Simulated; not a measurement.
I need a single point of BaSn5, space group P6/mmm. Use the program's Python interface. Level of theory: PBE, PAW, cutoff 490 eV, 5×5×3 k-points, Fermi-Dirac smearing of 0.1 eV, D3BJATM dispersion.

```xyz
6
Lattice="5.3873 0.0000 0.0000 -2.6937 4.6656 0.0000 0.0000 0.0000 7.3131" Properties=species:S:1:pos:R:3 pbc="T T T"
Ba    0.0000    0.0000    3.6565
Sn    2.6937    1.5552    5.8212
Sn    0.0000    0.0000    0.0000
Sn    2.6937    1.5552    1.4919
Sn    0.0000    3.1104    1.4919
Sn    0.0000    3.1104    5.8212
```

`scf_basn5.py`:
```python
'''Single point of BaSn5.'''

import dft as az

system = (
    az.Lattice.of((5.38735, 0.0, 0.0), (-2.69367, 4.66558, 0.0), (0.0, 0.0, 7.31306))
    .atom('Ba', (0.0, 0.0, 0.5))
    .atom('Sn', (2 / 3, 1 / 3, 0.79599))
    .atom('Sn', (0.0, 0.0, 0.0))
    .atom('Sn', (2 / 3, 1 / 3, 0.20401))
    .atom('Sn', (1 / 3, 2 / 3, 0.20401))
    .atom('Sn', (1 / 3, 2 / 3, 0.79599))
)

# functional, basis and sampling
setup = (
    system.calculation()
    .kpoints(density=3.4)
    .basis(18 * az.Ha)
    .occupations(az.OccupationsMethod.FERMI_DIRAC, width=0.1)
    .functional('pbe', dispersion='d3bjatm')
    .compute(band_table=True)
    .xc_energy_on_converged_density(['lda', 'rpbe', 'blyp'])
)
session = setup.session()
planned = session.plan(threads=1)
done = planned.execute()
rep = done.report

print('%-22s %14.5f eV' % ('F = E - TS', rep['free_energy_ev']))
print('%-22s %14.5f eV' % ('E', rep['internal_energy_ev']))
print('%-22s %14.5f eV' % ('Harris-Foulkes', rep['harris_foulkes_ev']))
print('%-22s %14.5f eV' % ('Fermi level', rep['fermi_energy_ev']))

edges = rep.get('band_edges_ev')
if edges:
    print(f'band edges on the mesh: {edges[0]:.3f} and {edges[1]:.3f} eV, gap {edges[1] - edges[0]:.3f} eV')
else:
    print('no band edges reported; Fermi level', round(rep['fermi_energy_ev'], 3), 'eV')

for entry in rep.get('xc_energy_on_converged_density', []):
    print(entry['functional'], {k: round(v, 3) for k, v in entry.items() if isinstance(v, float)})
```

Output of `python scf_basn5.py`:
```text
F = E - TS               -36074.40564 eV
E                        -36074.29633 eV
Harris-Foulkes           -36074.40564 eV
Fermi level                  10.13275 eV
no band edges reported; Fermi level 10.133 eV
lda {'e_xc_with_core_ev': -26989.495}
rpbe {'e_xc_with_core_ev': -27935.039}
blyp {'e_xc_with_core_ev': -27982.417}
```

Caveats:
- Total energies depend on the potentials; only differences at equal settings carry meaning. A total without «per atom» is that of the cell as typed.
- BLYP and dispersion corrections can be off by several per cent in the lattices of metals, and by several GPa in the pressure at a fixed cell.
- For a metal this k-point mesh is coarse: on a finer one energies can move by several to tens of meV an atom and pressures by half a GPa or more, differences at one mesh by less.
- An absolute Fermi energy rests on an arbitrary zero of the periodic potential and has no direct meaning.
- The structure comes from a database of computed cells and needn't be a stable or known phase.
- Gaps and levels are Kohn-Sham values on a finite set of k-points, without spin-orbit coupling.

(Lines on the test bed's own set-up are left out of the output.)

Of two timed runs behind this (inputs of 6 atoms), the shorter took 8.8 s of wall time and the longer 9.4 s, on one thread (processor not recorded). The program was a development build.
